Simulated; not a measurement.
**PHPbO₄, one structure, two calculations**

Cell: a computed structure from the Materials Project (it need not be an observed phase).

Space group Pc (No. 7); a = 4.7895, b = 6.6349, c = 5.8530 Å, β = 96.73°.

```csv
site,Wyckoff,site symmetry,x,y,z
H,2a,1,0.5033,0.4883,0.0016
P,2a,1,0.4945,0.7894,0.7501
Pb,2a,1,0.9989,0.2016,0.7462
O7,2a,1,0.3713,0.6501,0.9277
O8,2a,1,0.6188,0.6538,0.5631
O11,2a,1,0.2583,0.9217,0.6250
O12,2a,1,0.7387,0.9166,0.8715
```

One atom of each set is listed.

First run. Method: Kohn–Sham DFT, PBE, plane waves and PAW, scalar-relativistic, 420 eV cutoff, Γ-centred 5×3×4 k-points, Fermi–Dirac smearing 0.02 eV.

```
site  V_zz (10²¹ V/m²)     η
   H              0.74  0.32
   P              1.67  0.19
  Pb            -16.19  0.59
  O7              9.10  0.42
  O8              9.98  0.65
 O11              9.16  0.67
 O12              9.15  0.65
```

Second run. The same atoms and settings, except that the functional is r2SCAN and the cutoff is 500 eV.

(1) What does the second run give?

Answers

(1) 

```json
{"site": "H", "V_zz": "0.62", "η": "0.40", "change of V_zz": "-0.12"}
{"site": "P", "V_zz": "1.75", "η": "0.20", "change of V_zz": "+0.08"}
{"site": "Pb", "V_zz": "-17.60", "η": "0.51", "change of V_zz": "-1.41"}
{"site": "O7", "V_zz": "9.29", "η": "0.41", "change of V_zz": "+0.19"}
{"site": "O8", "V_zz": "10.18", "η": "0.64", "change of V_zz": "+0.20"}
{"site": "O11", "V_zz": "9.35", "η": "0.64", "change of V_zz": "+0.19"}
{"site": "O12", "V_zz": "9.33", "η": "0.62", "change of V_zz": "+0.18"}
```

The largest change of V_zz is on Pb, from -16.19 to -17.60. In per cent, |V_zz| changes by -17 on H, +5 on P, +9 on Pb, +2 on O (all sites that start above 0.5).

Spin–orbit coupling is left out, which by the program's warning shifts gradients at and beside Pb by some per cent, and by up to a factor of two.
For the first run: The largest force is 0.3 eV/Å, so the atoms aren't at the calculated equilibrium and relaxing them would move these values.
For the second run: The largest force is 0.6 eV/Å, so the atoms aren't at the calculated equilibrium and relaxing them would move these values.

Of two timed runs behind this (inputs of 14 atoms), the shorter needed 46 s of wall time and the longer 93 s, on one thread of Intel Xeon Platinum 8375C (Ice Lake). Launch command: `dft run input.yaml --threads 1 --pin off --max-ram 2560MiB --backend cpu --events-out ev --progress --plain --runs-dir out`. The hosts were shared, and the program was a development build.
